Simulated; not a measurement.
# Exchange in FeMoClO4 by functional

```
CELL_PARAMETERS angstrom
6.68490 0.00000 0.00000
0.00000 6.68490 0.00000
0.00000 0.00000 5.08870
ATOMIC_POSITIONS crystal
Fe 0.50000 0.00000 0.27040
Fe 0.00000 0.50000 0.72960
Mo 0.00000 0.00000 0.00000
Mo 0.50000 0.50000 0.00000
Cl 0.50000 0.00000 0.70910
Cl 0.00000 0.50000 0.29090
O 0.50000 0.71080 0.20670
O 0.78920 0.00000 0.20670
O 0.50000 0.28920 0.20670
O 0.21080 0.00000 0.20670
O 0.00000 0.78920 0.79330
O 0.28920 0.50000 0.79330
O 0.00000 0.21080 0.79330
O 0.71080 0.50000 0.79330
```

The same starts (parallel, antiparallel patterns that fit this cell, and no moments) were run with plane-wave PAW DFT (atoms fixed, collinear spin, no spin-orbit coupling; 4×4×6 Γ-centred mesh, fermi-dirac occupations of width 0.050 eV) at these levels: r2SCAN, 500 eV; r2SCAN with U_eff = 3.1 eV on Fe d (all-electron-ortho-atomic projectors), 500 eV.

Problem. Which order does each level favour, and how strongly?

Solution. The runs give, at zero smearing:

| level | lowest state | mean moment on Fe (μB) | parallel less best compensated antiparallel (meV per Fe) | gain over no moments (meV per Fe) |
| --- | --- | --- | --- | --- |
| r2SCAN | antiparallel, compensated | 3.82 | +11 | 2454 |
| r2SCAN + U | antiparallel, compensated | 3.95 | +4 | 3347 |

Site moments are taken in small spheres that don't touch (radius about 0.4 of the atom's shortest bond), so those of the magnetic atoms read low. Only r2SCAN resolves the two orders, and it favours antiparallel moments: the difference runs from +4 to +11 meV per Fe.

The cell is that of a Crystallography Open Database entry, unchanged.

Caveats: only orders that fit this cell were tried, so the true order may need a larger cell or canted moments; atoms and cell are held at the entry's values; differences under about 5 meV per magnetic atom weren't tested against a denser mesh or another U, and are taken as unresolved; the U is a value in common use, not computed for this crystal; the state without moments isn't the paramagnet, so the last column is no ordering energy, and a U inflates it; the nearest magnetic pairs stand parallel in every state found, so their coupling isn't measured.
